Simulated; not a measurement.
The system is EuMg2Sb2.

```
Eu Sb Mg
1.0
     4.69500    0.00000    0.00000
    -2.34750    4.06599    0.00000
     0.00000    0.00000    7.72400
Eu Sb Mg
1 2 2
Cartesian
  0.0000 0.0000 0.0000
  0.0000 2.7107 1.9534
  2.3475 1.3553 5.7706
  2.3475 1.3553 2.8517
  0.0000 2.7107 4.8723
```

Base run:

| Quantity | Value |
| --- | --- |
| Program | unnamed code |
| Functional | PBE |
| Potentials or basis | built-in PAW |
| Cutoff | 420 eV (not typed: the program's choice for these potentials) |
| k mesh | 7 × 7 × 4 |
| Occupations | fermi-dirac, width 0.05 eV |
| Spin | collinear spin, ferromagnetic start |
| Starting moments | [7.0, 0.0, 0.0, 0.0, 0.0] μB |

Its results: band gap on the k mesh none (metal or under the smearing width); pressure 0.4 GPa; net moment 7.00 μB per cell; site moments Eu +6.86; Sb -0.02; Mg -0.00 μB; largest force 0.132 eV/Å.

Q: The run is repeated on the same cell with these changes: functional from PBE to PBEsol. What comes out?

A: Band gap on the k mesh none (metal or under the smearing width); pressure -1.3 GPa; net moment 7.00 μB per cell; site moments Eu +6.85; Sb -0.02; Mg -0.00 μB; largest force 0.191 eV/Å.

PBEsol binds more tightly than PBE, so the same cell stands under less pressure.

Caveats: spin-orbit coupling is left out, which moves the levels of the heavy elements; a cell with one magnetic atom can't hold antiferromagnetic order, which such compounds often take; without U or exact exchange the f levels are misplaced, which can close gaps and shift moments and volumes; the PAW data sets come from PBE, with cores solved anew for the run's functional, which leaves a small shift of forces and pressure (some runs).

Wall-clock times with 5 atoms in the input: PBE band structure, 23 s; PBEsol band structure, 24 s. They ran on 2 threads of Intel Xeon 6975P-C (Granite Rapids). Launch command: `dft run input.yaml --threads 2 --pin off --max-ram 5632MiB --backend cpu --events-out ev --progress --plain --runs-dir out`. This isn't a like-for-like benchmark. The hosts were shared, so the times are rough. The program was a development build.
